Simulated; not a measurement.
**GePd: relaxing cell and atoms**

Wanted: the geometry at rest of GePd (a database entry, slightly rescaled), relaxing cell and atoms, and its electronic structure there.

Method: DFT, PBE, no spin polarisation, plane waves, PAW.

## Step 1: Geometry

The structure is orthorhombic, space group Pnma (No. 62). Conventional cell: a = 5.836 Å, b = 3.513 Å, c = 6.317 Å, α = 90.00°, β = 90.00°, γ = 90.00°. Around Ge (site symmetry m) lie 6 Pd at 2.48 to 2.67 Å. Pd (site symmetry m) has 6 Ge at 2.48 to 2.67 Å as nearest neighbours.

Its coordinates follow in the input file.

The first density is read from a saved solution for the starting cell.

## Step 2: Relaxing

Input file input.yaml:

```yaml
crystal:
  lattice:
    - [5.835773, 0.0, 0.0]
    - [0.0, 3.513374, 0.0]
    - [0.0, 0.0, 6.317209]
  atoms:
    - { symbol: Ge, position: [0.19, 0.25, 0.575] }
    - { symbol: Ge, position: [0.31, 0.75, 0.075] }
    - { symbol: Ge, position: [0.69, 0.25, 0.925] }
    - { symbol: Ge, position: [0.81, 0.75, 0.425] }
    - { symbol: Pd, position: [0.005, 0.25, 0.188] }
    - { symbol: Pd, position: [0.495, 0.75, 0.688] }
    - { symbol: Pd, position: [0.505, 0.25, 0.312] }
    - { symbol: Pd, position: [0.995, 0.75, 0.812] }
  symmetry: { tolerance: 0.0003 }
kpoints:
  mp_grid: { grid: [5, 7, 4], shift: [0, 0, 0] }
magnetization:
  spin_polarized: false
scf:
  occupations: { method: fermi_dirac }
  lower_state_search: "off"
hamiltonian:
  pseudopotentials: { kind: paw }
  xc: pbe
basis:
  ecutwfc: 420
  fft_grid_basis: typed
relax:
  max_steps: 60
  cell: { p_target: 0.0 }
output:
  forces: true
  stress: true
  eigenvalues: true
  bader: true
  populations: true
  elf: true
  write_potential: true
  volumetric_format: npy
  dos:
    e_range: [-12, 8]
    de: 0.05
    projected: { site_lists: { Ge: [Ge], Pd: [Pd] } }
checkpoint:
  read: saved_state
```

Launch:

```sh
> dft run input.yaml --threads 2 --pin off --max-ram 3584MiB --backend cpu --events-out ev --progress --plain --runs-dir out
```

Standard output (excerpt; [...] marks lines left out):

```text
Warning: checkpoint.read: basis.xc_grid differs: saved 1, current 2 (points along each axis for each point of the dense box; where the key is left out runs that use forces, runs that use the stress, dielectric runs by a finite field, finite-displacement phonons, runs of [...]
Warning: RAYON_NUM_THREADS=2 ignored (pool sized by the plan → 2); use --threads N
[...]
Pseudopotentials: kind: paw
Pseudopotential: Ge, paw, valence charge 14, recommended cutoff 420 eV (normal), Ge.paw
Pseudopotential: Pd, paw, valence charge 18, recommended cutoff 420 eV (normal), Pd.paw
Functional definition: PBE
[...]
Crystal: 8 atoms, lattice volume = 129.523 Å³
Basis set: ecut = 420 eV, 2541 PW (Γ), exchange–correlation on 80×48×90 points (8 copies of the dense FFT grid, shifted against one another)
Bands: 77, of which v1, the nominal top of the filled ones, is band 64 counted from 1 (63 counted from 0)
Symmetry: 8 space group operations
Space group: Pnma (ITA 62), of the structure as read, at distance tolerance 1.5e-3 Å
k-points: 36 of 140
[...]
SCF iter   1: F=—  HF=-45074.926311 eV  |F-HF|=—  |Δ(HF+E_count)|=         —  Δρ=1.25e-3  dr2=1.43e-3  ethr=1.26e-6  ⟨swp⟩=3.2  Hψ=14748  notcnv=0
[...]
relax step   1: F+E_penalty+E_count = -45074.92659185 eV  Δ(F+E_penalty+E_count) = +0.000e0 eV  max|allowed force component| = 3.275e-1 eV/Å  Δτ_max = 0.0000 Å  P = +3.512 GPa  Ω = 129.523 Å³  (6 SCF iters, dr2 threshold 1.00e-7 eV, accepted)
[...]
relax step   4: F+E_penalty+E_count = -45074.98347230 eV  Δ(F+E_penalty+E_count) = -1.560e-3 eV  max|allowed force component| = 2.006e-2 eV/Å  Δτ_max = 0.0096 Å  P = +0.130 GPa  Ω = 132.647 Å³  energy of the carried Pulay correction = -1.146e-3 eV  (6 SCF iters, dr2 threshold 4.16e-7 eV, accepted)
[...]
relax step   5: F+E_penalty+E_count = -45074.98353987 eV  Δ(F+E_penalty+E_count) = -6.758e-5 eV  max|allowed force component| = 1.017e-2 eV/Å  Δτ_max = 0.0068 Å  P = -0.150 GPa  Ω = 132.842 Å³  energy of the carried Pulay correction = -1.217e-3 eV  (6 SCF iters, dr2 threshold 9.21e-8 eV, accepted)
[...]
SCF iter   1: F=—  HF=-45074.983857 eV  |F-HF|=—  |Δ(HF+E_count)|=         —  Δρ=4.61e-4  dr2=2.10e-4  ethr=1.56e-7  ⟨swp⟩=2.7  Hψ=10663  notcnv=0
```

## Step 3: More of the same log: semilocal partner

Output, continued:

```text
preconditioner: auto → Kerker (q_TF=auto, 2.712 Å⁻¹)  [metal: Δε(μ)=0.143 eV  Ē_g=17.078 eV  σ=0.100 eV  W_gap=0.34  n_scr=42 (ndim 8)  ℏωp=31.6 eV  f_vac=0.000  D(μ)=2.43/eV (n_scr^D=10)]
SCF iter   2: F=—  HF=-45074.983824 eV  |F-HF|=—  |Δ(HF+E_count)|=   3.25e-5  Δρ=2.54e-4  dr2=6.24e-5  ethr=1.56e-7  ⟨swp⟩=1.0  Hψ=2772  notcnv=0
SCF iter   3: F=—  HF=-45074.983738 eV  |F-HF|=—  |Δ(HF+E_count)|=   8.66e-5  Δρ=3.76e-5  dr2=1.93e-6  ethr=4.87e-8  ⟨swp⟩=2.0  Hψ=3633  notcnv=0
SCF iter   4: F=—  HF=-45074.983737 eV  |F-HF|=—  |Δ(HF+E_count)|=   3.20e-7  Δρ=1.20e-5  dr2=1.07e-7  ethr=1.51e-9  ⟨swp⟩=2.0  Hψ=4501  notcnv=0
iter 5 did not close the SCF: its close was put off for the readings that it lacked (scf_convergence_deferred on its scf_iter line)
SCF iter   5: F=-45074.983737 eV  HF=-45074.983737 eV  |F-HF|=3.76e-8  |Δ(HF+E_count)|=   6.26e-8  Δρ=5.15e-6  dr2=3.11e-8  ethr=8.37e-11  ⟨swp⟩=2.0  Hψ=4056  notcnv=0
SCF iter   6: F=-45074.983737 eV  HF=-45074.983737 eV  |F-HF|=3.67e-9  |Δ(HF+E_count)|=   1.25e-8  Δρ=2.05e-6  dr2=6.25e-9  ethr=2.43e-11  ⟨swp⟩=4.9  Hψ=14497  notcnv=0
SCF 6 converged in 6 iterations: F = -45074.983737 eV  dr2 = 6.25e-9
relax step   6: F+E_penalty+E_count = -45074.98373739 eV  Δ(F+E_penalty+E_count) = -1.975e-4 eV  max|allowed force component| = 2.883e-4 eV/Å  Δτ_max = 0.0024 Å  P = +0.001 GPa  Ω = 132.724 Å³  energy of the carried Pulay correction = -1.174e-3 eV  (6 SCF iters, dr2 threshold 9.23e-8 eV, accepted)
Initial wavefunctions: pseudopotential atomic-orbital guess (no wavefunctions were taken with the density)
iter 1 solved again at ethr=4.27e-8 eV; its pass at ethr=3.10e-3 eV (dr2=5.47e-5 eV) is discarded
SCF iter   1: F=—  HF=-45074.980790 eV  |F-HF|=—  |Δ(HF+E_count)|=         —  Δρ=7.46e-4  dr2=1.59e-5  ethr=4.27e-8  ⟨swp⟩=3.3  Hψ=16134  notcnv=0
SCF iter   2: F=—  HF=-45074.983760 eV  |F-HF|=—  |Δ(HF+E_count)|=   2.97e-3  Δρ=3.79e-4  dr2=4.10e-6  ethr=1.24e-8  ⟨swp⟩=2.0  Hψ=3625  notcnv=0
SCF iter   3: F=—  HF=-45074.984795 eV  |F-HF|=—  |Δ(HF+E_count)|=   1.03e-3  Δρ=1.02e-5  dr2=2.54e-8  ethr=3.20e-9  ⟨swp⟩=2.0  Hψ=3599  notcnv=0
SCF iter   4: F=—  HF=-45074.984795 eV  |F-HF|=—  |Δ(HF+E_count)|=   4.36e-7  Δρ=2.38e-6  dr2=4.52e-9  ethr=1.99e-11  ⟨swp⟩=2.0  Hψ=4510  notcnv=0
SCF iter   5: F=—  HF=-45074.984795 eV  |F-HF|=—  |Δ(HF+E_count)|=   5.41e-9  Δρ=8.69e-7  dr2=1.45e-9  ethr=3.53e-12  ⟨swp⟩=2.0  Hψ=4480  notcnv=0
SCF iter   6: F=—  HF=-45074.984795 eV  |F-HF|=—  |Δ(HF+E_count)|=  1.02e-10  Δρ=5.07e-7  dr2=5.77e-10  ethr=1.14e-12  ⟨swp⟩=1.0  Hψ=2772  notcnv=0
SCF iter   7: F=-45074.984795 eV  HF=-45074.984795 eV  |F-HF|=1.46e-11  |Δ(HF+E_count)|=  1.31e-10  Δρ=1.62e-7  dr2=5.60e-11  ethr=1.00e-12  ⟨swp⟩=4.7  Hψ=11396  notcnv=0
SCF 7 converged in 7 iterations: F = -45074.984795 eV  dr2 = 5.60e-11
relax step   7: F+E_penalty+E_count = -45074.98479515 eV  Δ(F+E_penalty+E_count) = -1.058e-3 eV  max|allowed force component| = 3.191e-4 eV/Å  Δτ_max = 0.0000 Å  P = -0.008 GPa  Ω = 132.724 Å³  stress off target by 9.42e-3 GPa  SCF on the basis re-selected at this cell (its energy is not comparable with the rows above)  (7 SCF iters)
basis re-selected at this cell: Δ(F+E_penalty+E_count) = -1.058e-3 eV, ΔP = -0.009 GPa vs the last step (what re-selecting the basis moved, of the pressure what is left beyond the Pulay correction that the steps carried, after the strain that the cell walked since its last selection, with what the two solves' SCF thresholds leave and, on support functions, any second-order correction that the steps lacked; it is no measure of the basis error at this ecutwfc). This SCF's stress stands 9.42e-3 GPa from its target on what of the cell is left free (relax.cell.stress_tol is 5.00e-2 GPa) and its largest allowed force component is 3.19e-4 eV/Å (relax.f_tol is 1.00e-2 eV/Å): within both
SCF converged after 7 iterations
Free energy (F): -45074.984795 eV
Harris-Foulkes:  -45074.984795 eV  (|F-HF|=1.46e-11)
Internal energy: -45074.903021 eV  (E = F + TS)
E sigma→0 (E₀):  -45074.943908 eV
Entropy (-TS):   -0.081774 eV (-10.222 meV/atom)
Fermi energy:    15.516093 eV
--- Per-component energies (eV) ---
  E_band       = -1152.809819
  E_kinetic    = 2500.730968
  E_local      = -16518.845988  (includes V_loc(G=0)·N_el)
  E_nonlocal   = 2537.374973
  E_hartree    = 7000.336028
  E_xc         = -979.105169
  E_vxc        = -1108.011508  (∫ρ·V_xc dr)
  E_paw        = -23078.202729  (= ΣΔE_a)
  E_vpaw       = -2564.732922  (= ΣTr[D̂ρ^β])
  E_aug_tail   = 0.001914  (compensation charges beyond the density's cutoff)
  E_ewald      = -16537.193018
  E_smearing   = -0.081774  (= −TS)
  E_closure    = 0.000000  (closes the sum)
  Σ components = -45074.984795   (vs F -45074.984795, Δ=0.00e0)
--- Forces (eV/Å), atoms counted from 1 ---
  atom   1  Ge     0.00014893    -0.00000000     0.00031910
  atom   2  Ge    -0.00014893     0.00000000     0.00031910
  atom   3  Ge     0.00014893    -0.00000000    -0.00031910
  atom   4  Ge    -0.00014893     0.00000000    -0.00031910
  atom   5  Pd    -0.00019567    -0.00000000     0.00014028
  atom   6  Pd     0.00019567     0.00000000     0.00014028
  atom   7  Pd    -0.00019567    -0.00000000    -0.00014028
  atom   8  Pd     0.00019567     0.00000000    -0.00014028
  max |Σ_I F_I| component: 6.94e-18 eV/Å
--- Stress (GPa, compression-positive) ---
       -0.009418      -0.000000      -0.000000
       -0.000000      -0.009354      -0.000000
       -0.000000      -0.000000      -0.005053
  P = ⅓ Tr σ = -0.0079 GPa (-0.079 kbar)
--- Band table (eV; the first three rows and the last of 36) ---
  k-point 0: bands = ["-69.6116", "-69.6068", "-69.6063", "-69.6015", "-35.3999", "-35.3971", "-35.3954", "-35.3869", "-35.3476", "-35.3459", "-35.3249", "-35.3226", "-35.3180", "-35.3150", "-35.3005", "-35.2936", "-9.3855", "-9.3818", "-9.3733", "-9.3701", "-9.3484", "-9.3449", "-9.3405", "-9.3353", "-9.3343", "-9.3339", "-9.3322", "-9.3237", "-9.3236", "-9.3191", "-9.3160", "-9.3137", "-9.3134", "-9.3087", "-9.3085", "-9.3045", "3.6262", "5.8093", "6.6000", "7.2190", "9.4030", "9.6215", "10.5643", "10.7759", "10.9208", "10.9243", "11.0588", "11.1533", "11.4457", "11.5560", "11.8486", "11.8948", "11.9062", "12.4505", "12.4913", "12.5052", "12.7884", "12.8339", "12.8713", "12.8731", "13.3543", "14.0209", "14.2654", "15.3664", "15.7511", "16.3583", "19.1898", "19.3101", "19.3570", "19.4397", "19.9677", "21.3675", "21.3876", "21.6805", "22.3133", "22.4843", "23.8675"]
  k-point 1: bands = ["-69.6112", "-69.6085", "-69.6046", "-69.6019", "-35.3991", "-35.3971", "-35.3943", "-35.3883", "-35.3477", "-35.3465", "-35.3241", "-35.3214", "-35.3193", "-35.3160", "-35.2993", "-35.2944", "-9.3848", "-9.3821", "-9.3727", "-9.3704", "-9.3477", "-9.3453", "-9.3393", "-9.3357", "-9.3355", "-9.3334", "-9.3318", "-9.3250", "-9.3238", "-9.3207", "-9.3151", "-9.3133", "-9.3122", "-9.3094", "-9.3085", "-9.3049", "3.8421", "5.2761", "6.8278", "7.1760", "9.1950", "10.4164", "10.4741", "10.8347", "10.8742", "10.9717", "10.9922", "10.9934", "11.4074", "11.6320", "11.6340", "11.8014", "11.9525", "12.3654", "12.3852", "12.5355", "12.5723", "12.7153", "12.8396", "13.1087", "13.6177", "13.7385", "14.3088", "15.9530", "16.3653", "16.3811", "18.3730", "18.7199", "19.0223", "19.4585", "20.1268", "21.2354", "21.8094", "22.0287", "22.4888", "23.3553", "23.5424"]
  k-point 2: bands = ["-69.6101", "-69.6101", "-69.6030", "-69.6030", "-35.3978", "-35.3978", "-35.3914", "-35.3914", "-35.3474", "-35.3474", "-35.3219", "-35.3219", "-35.3186", "-35.3186", "-35.2967", "-35.2967", "-9.3833", "-9.3833", "-9.3714", "-9.3714", "-9.3463", "-9.3463", "-9.3363", "-9.3363", "-9.3361", "-9.3361", "-9.3283", "-9.3283", "-9.3230", "-9.3230", "-9.3136", "-9.3136", "-9.3108", "-9.3108", "-9.3067", "-9.3067", "4.4482", "4.4482", "7.0506", "7.0506", "9.6942", "9.6942", "10.7103", "10.7103", "11.0182", "11.0182", "11.0848", "11.0848", "11.5146", "11.5146", "11.7026", "11.7026", "12.0844", "12.0844", "12.3822", "12.3822", "12.7502", "12.7502", "12.8179", "12.8179", "13.7288", "13.7288", "15.1182", "15.1182", "17.1454", "17.1454", "17.5660", "17.5660", "19.4857", "19.4857", "20.8174", "20.8174", "22.0021", "22.0021", "23.0973", "23.0973", "23.4750"]
  k-point 35: bands = ["-69.6071", "-69.6071", "-69.6052", "-69.6052", "-35.3870", "-35.3870", "-35.3786", "-35.3786", "-35.3609", "-35.3609", "-35.3412", "-35.3412", "-35.3135", "-35.3135", "-35.3094", "-35.3094", "-9.3764", "-9.3764", "-9.3672", "-9.3672", "-9.3491", "-9.3491", "-9.3449", "-9.3449", "-9.3288", "-9.3288", "-9.3267", "-9.3267", "-9.3155", "-9.3155", "-9.3121", "-9.3121", "-9.3078", "-9.3078", "-9.3066", "-9.3066", "6.2111", "6.2111", "6.7313", "6.7313", "9.6170", "9.6170", "10.1176", "10.1176", "10.9845", "10.9845", "11.2157", "11.2157", "11.5139", "11.5139", "11.7563", "11.7563", "12.3111", "12.3111", "12.4070", "12.4070", "12.7659", "12.7659", "12.8805", "12.8805", "13.4514", "13.4514", "13.7068", "13.7068", "16.9471", "16.9471", "17.8335", "17.8335", "18.4787", "18.4787", "19.2771", "19.2771", "20.3279", "20.3279", "21.6170", "21.6170", "22.6787"]
--- Relaxed structure (6 steps of the walk, 6 accepted, 1 SCFs on fresh bases) ---
  F+E_penalty+E_count = -45074.98479515 eV   max|allowed force component| = 3.191e-4 eV/Å   (the final SCF, on the basis selected at the relaxed cell)
  cell:  # Å, volume = 132.7236 Å³
    - [5.868728643627971, -2.998280142912532e-38, -3.526440849783721e-33]
    - [-2.830832767422219e-38, 3.5647583787449832, -1.3373616412009587e-34]
    - [-3.817362991024732e-33, -2.4046381045825084e-34, 6.344159647254209]
  atoms:
    - { symbol: Ge, position: [0.1860756496876219, 0.25, 0.5772234090036049] }
    - { symbol: Ge, position: [0.31392435031237814, 0.7499999999999999, 0.07722340900360491] }
    - { symbol: Ge, position: [0.686075649687622, 0.25, 0.9227765909963951] }
    - { symbol: Ge, position: [0.8139243503123783, 0.7499999999999999, 0.422776590996395] }
    - { symbol: Pd, position: [0.003781735920059643, 0.25, 0.19067076592512097] }
    - { symbol: Pd, position: [0.4962182640799405, 0.7499999999999999, 0.6906707659251209] }
    - { symbol: Pd, position: [0.5037817359200596, 0.25, 0.30932923407487906] }
    - { symbol: Pd, position: [0.9962182640799403, 0.7499999999999999, 0.8093292340748792] }
--- Löwdin populations: 8 sites ---
  site symbol       q [e]
     0     Ge     14.6162
     1     Ge     14.6162
     2     Ge     14.6162
     3     Ge     14.6162
     4     Pd     17.2306
     5     Pd     17.2306
     6     Pd     17.2306
     7     Pd     17.2306
  spilling = 0.004785 (of n_electrons = 128.000000)
--- Bader charges: 8 sites ---
  site symbol  charge [e]  shift [e]
     0     Ge      0.3664     0.0006
     1     Ge      0.3664     0.0006
     2     Ge      0.3664     0.0006
     3     Ge      0.3664     0.0006
     4     Pd     -0.3664     0.0006
     5     Pd     -0.3664     0.0006
     6     Pd     -0.3664     0.0006
     7     Pd     -0.3664     0.0006
  estimated error of the sums over rays = 5.0e-4 e
```

It took 3.4 min on 2 threads of AMD EPYC 7R43 (Zen 3), shared host; peak memory 0.67 GiB.

The steps of the relaxation:

```
step  energy from step 1 (eV/cell)  largest force component (eV/Å)  pressure (GPa)  volume (Å³)
   1                        0.0000                          0.3275            3.51       129.52
   2                       -0.0482                          0.0948           -0.96       133.92
   3                       -0.0553                          0.0518           -0.21       132.96
   4                       -0.0569                          0.0201            0.13       132.65
   5                       -0.0569                          0.0102           -0.15       132.84
   6                       -0.0571                          0.0003            0.00       132.72
   7                       -0.0582                          0.0003           -0.01       132.72
```

Step 1 is the start. Step 7 repeats the geometry before on a plane-wave basis chosen anew for that cell, so the energy can jump there without any move; the table keeps such jumps.

| input's cell | before | after | change |
| --- | --- | --- | --- |
| a (Å) | 5.836 | 5.869 | +0.6 % |
| b (Å) | 3.513 | 3.565 | +1.5 % |
| c (Å) | 6.317 | 6.344 | +0.4 % |
| volume (Å³/atom) | 16.19 | 16.59 | +2.5 % |

The largest move, 0.03 Å, apart from the change of the cell, is shared by several atoms, Ge4 among them.

## Step 4: States by energy

States per cell by energy window, from dos.tsv and pdos.tsv (tetrahedra; eV from the Fermi level):

```
from    to  total  Ge s  Ge p   Pd d
-7.0  -6.0   0.18  0.00  0.09   0.08
-6.0  -5.0   6.12  0.10  2.57   3.33
-5.0  -4.0  12.06  0.13  1.96   9.85
-4.0  -3.0  12.80  0.18  1.48  11.02
-3.0  -2.0   9.71  0.22  1.10   8.28
-2.0  -1.0   4.65  0.33  1.95   2.19
-1.0   0.0   2.43  0.23  1.16   0.93
 0.0   1.0   2.89  0.39  1.51   0.85
 1.0   2.0   3.40  0.41  2.04   0.73
 2.0   3.0   2.92  0.22  1.94   0.45
 3.0   4.0   3.96  0.15  2.79   0.46
 4.0   5.0   2.87  0.04  2.06   0.27
```

## Step 5: Atomic charges

Gathered by element (positive charge: electrons given up): Löwdin charges also hold the electrons that the projection spills.

```
element  atoms  Bader charge (e)  Bader volume (Å³)  Löwdin charge (e)
     Ge      4             +0.37               15.6              -0.62
     Pd      4             -0.37               17.6              +0.77
```

Löwdin charges rest on a small set of atomic orbitals that misses 0.5 % of the electrons, so they need not add up to the cell's charge and can differ from Bader's even in sign.

## Step 6: Maps of the fields

Maps in the plane spanned by a and c at height 0.250 along b (axes of the input's cell), one cell: a runs left to right (18 points from zero), c bottom to top (19 points), 90° apart. Inside the augmentation spheres the fields are the smooth ones.

Valence density. Ten steps from '0' (0.05 e/Å³) to '9' (48.70 e/Å³), finer at the low end (step k begins (100^(k/10) - 1)/99 of the way up):
```
000000000015984100
000000000015984100
000000000012442100
000000000001110000
000100000000000000
011221000000000000
014763100000000000
025994100000000000
014763100000000000
011221111110000000
001111123432000000
111000136664100001
321000146775200012
653100146764100135
765100124542100146
764100011211000146
553100000001000125
221000000011111112
000000000012442100
```

ELF. Ten even steps from '0' (0.01) to '9' (0.57):
```
322110014661003775
321100014661003675
222211014775225663
345543223677666643
477665532357665323
776556653233321113
663004674222100014
651102675322100014
662004774322210013
666457743443322224
577777557996333334
445675489899433333
864343497379533347
997333489688423379
479523369985333498
579533334543454488
998433333457786468
664332234677667645
333221114664126763
```

Atoms within 0.2 Å of the plane, in fractions of a and c: Ge at (0.19, 0.58), Ge at (0.69, 0.92), Pd at (0.00, 0.19), Pd at (0.50, 0.31).

At the density minimum on some short contacts:

```
contact  length (Å)  minimum at (fraction)  density (e/Å³)   ELF
Ge1–Pd7       2.523                   0.47           0.419  0.38
```

## Step 7: Outcome

| quantity | value |
| --- | --- |
| moves | 5 |
| energy gained | 7.1 meV/atom |
| largest move | 0.03 Å (Ge) |
| space group (0.01 Å), before / after | Pnma / Pnma |
| cell | a = 5.869 Å, b = 3.565 Å, c = 6.344 Å, α = 90.00°, β = 90.00°, γ = 90.00° |
| volume | 16.59 Å³/atom (+2.5 %) |
| pressure at the end | -0.01 GPa |
| formation energy (elements from separate runs) | -0.45 eV/atom |
| character | metal |
| density of states, mean within 0.25 eV of the Fermi level | 2.4 per eV per cell |
| Bader charges | Ge +0.37, Pd -0.37 e |

In words: The volume grew by 2.5 %, and the largest move of an atom is 0.03 Å apart from the change of the cell; the energy fell by 7.1 meV per atom. With 8 symmetry operations imposed, the end may be a saddle point towards distortions that break them. The cell is metallic; within 0.25 eV of the Fermi level the density of states averages 2.4 per eV per cell, mostly Ge p (50 %), Pd d (33 %) and Ge s (13 %). By Bader's partition Ge gives up most (+0.37 e) and Pd takes most (-0.37 e). Against the elements' reference phases (Ge diamond, Pd fcc; separate runs with the same functional) the formation energy is -0.45 eV per atom, which says nothing yet of rival compounds.
